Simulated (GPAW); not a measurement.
Crystal: Re.

```
CELL_PARAMETERS angstrom
2.76080 0.00000 0.00000
-1.38040 2.39092 0.00000
0.00000 0.00000 4.45820
ATOMIC_POSITIONS crystal
Re 0.66667 0.33333 0.75000
Re 0.33333 0.66667 0.25000
```

```yaml
Program: GPAW 26.7.0
Task: relaxation of cell and atoms
Functional: PBEsol
Dispersion: D3(BJ)
Potentials_or_basis: PAW data sets generated in the run's folder for this functional
Cutoff: 600 eV
Basis: pw
k_mesh: 8 × 8 × 4
Occupations: fermi-dirac, width 0.05 eV
Spin: no spin polarisation
```

At the start: pressure -11.9 GPa; volume 14.71 Å³/atom.

Q: How do energy, volume and symmetry change on relaxing?

A: Over 4 steps the energy falls by 17.7 meV/atom and the volume is 14.26 Å³/atom (-3.1 %); space group P6_3/mmc (No. 194, to 0.05 Å).

Step by step:
```tsv
step	energy change (eV)	largest force (eV/Å)	pressure (GPa)	volume (Å³)
1	0.0000	0.0000	-11.92	29.43
2	-0.0328	0.0001	-3.17	28.75
3	-0.0353	0.0001	0.16	28.51
4	-0.0354	0.0000	0.05	28.52
```

Final structure:
```
Re
1.0
     2.72860    0.00000    0.00000
    -1.36430    2.36304    0.00000
     0.00000    0.00000    4.42256
Re
2
Cartesian
  1.3643 0.7877 3.3169
  0.0000 1.5754 1.1056
```

Caveat: the real-space grid changes only in steps as the cell moves; pairwise dispersion overbinds metals, which lowers pressure and volume.

The PBEsol+D3(BJ) cell relaxation behind this (2 atoms in its input) took 35 s (wall time) on one thread of Intel Xeon Platinum 8488C (Sapphire Rapids). The host was shared with other jobs.
